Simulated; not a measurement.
GdIn: from pressures at one cell to lattice constants

```
Gd In
1.0
     3.79966    0.00000    0.00000
     0.00000    3.79966    0.00000
     0.00000    0.00000    3.79966
Gd In
1 1
Direct
  0.00000 0.00000 0.00000
  0.50000 0.50000 0.50000
```

Structure from Materials Project entry mp-21005 (possibly hypothetical), not relaxed further.

Where the f shell is localised, expect the real compound to differ from this run without U.

The magnetic state is the one reached from the start moments; no search over orders was made, so it needn't be the ground state.

Spin–orbit coupling is left out, though it moves levels of the heavy atoms by tenths of an eV or more.

All-electron LAPW, scalar-relativistic.

The runs use a Γ-centred 9×9×9 k mesh, Fermi–Dirac smearing of 0.05 eV, basis error target 1 meV/atom, spin-polarised from start moments Gd1 7 μB.

With PBEsol, a Birch–Murnaghan fit over five volumes gives V0 = 26.25 Å³/atom, B0 = 59.1 GPa and B0′ = 4.44. At the listed cell (27.43 Å³/atom) the functionals give these pressures:

```json
{"functional": "PBEsol", "P (GPa)": "-2.36"}
{"functional": "LDA", "P (GPa)": "-4.43"}
{"functional": "r²SCAN", "P (GPa)": "-0.38"}
{"functional": "PBE", "P (GPa)": "0.62"}
```

(1) Taking the stiffness at this cell, B = B0 + B0′P = 48.6 GPa, to hold for all functionals, estimate each one's zero-pressure volume for this shape.

(2) A second PBE run at V/V(cell) = 0.96 gives 3.07 GPa. Use both PBE points to improve its estimate.

Results:

(1) Murnaghan's form from the cell, V0 = V (1 − B0′P/B)^(−1/B0′), gives r²SCAN 27.22, PBE 27.79 Å³/atom, against 26.25 for PBEsol; in length, r²SCAN +1.2 %, PBE +1.9 % from PBEsol. Each functional's own stiffness differs, by 20 to 30 % at times, and the shifts of volume are uncertain by as much. LDA lies too far from zero pressure for this estimate.

(2) The mean modulus over that step is −ΔP/Δln V = 60 GPa. A Murnaghan curve with the same B0′ through both points has B0 = 52 GPa and V0 = 27.75 Å³/atom, which replaces the first estimate of 27.79.

Timing: 9 timed runs behind this (inputs of 2 atoms) took 19 to 51 s of wall time each (median 34 s), on one thread (processor not recorded). The program was a development build.
